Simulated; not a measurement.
A (100) slab of AgF (Fm-3m (No. 225)), 5 planes, outer planes AgF (top) and AgF (bottom), with 10 atoms (Ag5F5) in a surface cell of A = 12.608 Å², as cut from the bulk:

```yaml
crystal:
  lattice:
    - [3.55082, 0.00000, 0.00000]
    - [0.00000, 3.55082, 0.00000]
    - [0.00000, 0.00000, 25.04325]
  atoms:
    - { symbol: Ag, position: [0.50000, 0.50000, 0.29948] }
    - { symbol: F, position: [0.00000, 0.00000, 0.29948] }
    - { symbol: Ag, position: [0.00000, 0.00000, 0.39974] }
    - { symbol: F, position: [0.50000, 0.50000, 0.39974] }
    - { symbol: Ag, position: [0.50000, 0.50000, 0.50000] }
    - { symbol: F, position: [0.00000, 0.00000, 0.50000] }
    - { symbol: Ag, position: [0.00000, 0.00000, 0.60026] }
    - { symbol: F, position: [0.50000, 0.50000, 0.60026] }
    - { symbol: Ag, position: [0.50000, 0.50000, 0.70052] }
    - { symbol: F, position: [0.00000, 0.00000, 0.70052] }
```

All numbers below come from DFT PBE, scalar-relativistic, plane waves, PAW. Settings: cutoff 420 eV, Γ-centred mesh 10×10×1 on the computed 10-atom cell, Gaussian smearing of 0.10 eV; no spin polarisation. The cell repeats along c with a dipole correction in the vacuum.

Against the same 10 atoms in the bulk, the slab as cut lies 0.330 eV higher and the relaxed slab 0.325 eV higher.

Q: Work out the surface energy before and after relaxation.

A: The slab has two faces, so γ = (E_slab − N·E_bulk)/(2A), the mean of both. As cut: 0.330/(2 × 12.608) = 0.0131 eV/Å², and 1 eV/Å² = 16.02 J/m², so γ = 0.21 J/m². Relaxed: 0.325/(2 × 12.608) = 0.0129 eV/Å² = 0.21 J/m². Relaxation recovers 1.5 % of the cost of cutting.

Q: What is the ideal work of this cut, per area?

A: Griffith's ideal work is 2γ: 0.42 J/m² if the new faces stay rigid, 0.41 J/m² if they relax. One thickness was run, 5 planes, so γ can still shift with it.

Spin polarisation was left out, and a magnetic state may lie lower.

Wall-clock times, where recorded: PBE cell relaxation (2 atoms), 12 s; PBE single point (2 runs, 2 to 10 atoms), 9.2 to 50 s each; PBE relaxation (10 atoms), 3.5 min. They ran on one thread (processor not recorded). Launch command of the longest: `dft run input.yaml --threads 1 --pin off --max-ram 3072MiB --backend cpu --events-out ev --progress --plain --runs-dir out`. The times give a sense of scale, and aren't a controlled comparison. The program was a development build.
